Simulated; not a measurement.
Crystal: InRh.

```
In Rh
1.0
     3.19600    0.00000    0.00000
     0.00000    3.19600    0.00000
     0.00000    0.00000    3.19600
In Rh
1 1
Direct
  0.50000 0.50000 0.50000
  0.00000 0.00000 0.00000
```

- Program: an electronic-structure code
- Task: single point
- Functional: PBE
- Potentials or basis: built-in PAW
- Cutoff: 420 eV (not typed: the program's choice for these potentials)
- k mesh: 8 × 8 × 8
- Occupations: fermi-dirac, width 0.05 eV
- Spin: no spin polarisation

On this cell: pressure 6.3 GPa; largest force zero by symmetry; band gap on the k mesh none (metal or under the smearing width).

The same run follows on a disturbed copy (atoms moved at random, drawn with an rms of 0.05 Å):

```
In Rh
1.0
     3.19600    0.00000    0.00000
     0.00000    3.19600    0.00000
     0.00000    0.00000    3.19600
In Rh
1 1
Direct
  0.47901 0.49434 0.48482
  0.99671 0.98685 0.99456
```

Problem. What does the disturbed cell give?

Solution. The energy (extrapolated to zero smearing) moves by +7.9 meV/atom; pressure 6.7 GPa; largest force 0.462 eV/Å; band gap on the k mesh none (metal or under the smearing width).

Forces on the atoms (eV/Å):
```
In   0.378 -0.162  0.210
Rh  -0.378  0.162 -0.210
```

Stress tensor (GPa, compression positive):
```
 6.55 -0.20  0.26
-0.20  6.75 -0.11
 0.26 -0.11  6.72
```

Of two timed runs behind this (PBE single point; inputs of 2 atoms), the shorter needed 0.66 s of wall time and the longer 5.6 s, on 2 threads of Arm Neoverse V2. Launch command: `dft run input.yaml --threads 2 --pin off --max-ram 5120MiB --backend cpu --events-out ev --progress --plain --runs-dir out`. The hosts were shared, and the program was a development build.
